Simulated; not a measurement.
## Competing collinear orders in MnPt (P4/mmm)

The source of the geometry is a structure as deposited in COD, repeated to hold the magnetic orders; atoms and cell stay fixed.

Functional, mesh and filling: PBE, 9×9×9 k mesh, Fermi–Dirac smearing of 0.05 eV. PAW means the program on its default frozen-core files; AE-PAW is all-electron PAW on datasets made for the crystal. Site moments are integrated in spheres about the atoms, whose radii differ between the methods.

The first input and its command:

```yaml
crystal:
  lattice:
    - [2.83, -2.83, 0.0]
    - [2.83, 2.83, 0.0]
    - [2.83, 0.0, 3.66]
  atoms:
    - { symbol: Mn, position: [0.0, 0.0, 0.0], spin: 4.0 }
    - { symbol: Mn, position: [0.5, 0.5, 0.0], spin: 4.0 }
    - { symbol: Pt, position: [0.75, 0.25, 0.5] }
    - { symbol: Pt, position: [0.25, 0.75, 0.5] }
magnetization:
  spin_polarized: true
kpoints:
  mp_grid: { grid: [9, 9, 9] }
scf:
  occupations: { method: fermi_dirac, width: 0.05 }
  lower_state_search: "off"
hamiltonian:
  xc: pbe
  pseudopotentials: { kind: paw }
output:
  forces: true
  stress: true
  eigenvalues: true
  populations: true
```

Command: `dft run input.yaml --threads 2 --pin off --max-ram 6144MiB --backend cpu --events-out ev --progress --plain --runs-dir out`

The input for «start Mn1↑ Mn2↓» by PAW differs from it in these lines, output keys apart:

```diff
-    - { symbol: Mn, position: [0.5, 0.5, 0.0], spin: 4.0 }
+    - { symbol: Mn, position: [0.5, 0.5, 0.0], spin: -4.0 }
```

Energies count from the run that starts all moments parallel. Patterns list the atoms that start with 0.5 μB or more.

```csv
start,ΔF PAW (meV/atom),ΔF AE-PAW (meV/atom),"largest moment, PAW (μB)","M, PAW (μB/cell)","order at the end, PAW","P, PAW (GPa)"
"Mn1↑, Mn2↑",0.0,0.0,?,8.34,kept,4.3
"Mn1↑, Mn2↓",-132.7,-132.4,3.64,0.00,kept,0.0
no spin polarisation,?,–,0.00,0.00,–,-20.4
```

Q: What belongs in the row "no spin polarisation", column "ΔF PAW (meV/atom)"?

A: +460.9.

Q: What belongs in the row "Mn1↑, Mn2↑", column "largest moment, PAW (μB)"?

A: 3.73.

Q: Map the PAW energies of the orders that kept their pattern on E = −Σ J s_i s_j over ordered pairs, with couplings only between Mn atoms 2.83 Å apart. What J follows?

A: Per Mn atom, ΔE = Σ J·(n_parallel state − n_order), where n is the mean of Σ s_i s_j over a shell: Mn1↑, Mn2↓ has ΔE = -265.3 meV and Δn = 8.0. This gives J(2.83 Å) = -33.17 meV, which fits exactly since there are as many orders as couplings. All other shells are lumped into these numbers, so they are effective couplings.

The lowest of these ends as follows. Site moments (μB): Mn1 3.64, Mn2 -3.64, Pt3 0.00, Pt4 0.00. Cell moment 0.00 μB. Orders of other supercells weren't tried and can lie lower.

The runs typed with the search for lower states off end where their start leads. Spin–orbit coupling is left out although heavy atoms are present. The magnetic state is the one that this cell and start allow. It needn't be the compound's measured order, which may need a larger cell or be absent.

Run times: 5 timed runs behind this (inputs of 4 atoms) took 3.4 to 61 s of wall time each (median 14 s), on 2 threads of Intel Xeon Platinum 8488C (Sapphire Rapids). The hosts were shared, so the times are rough. The program was a development build.
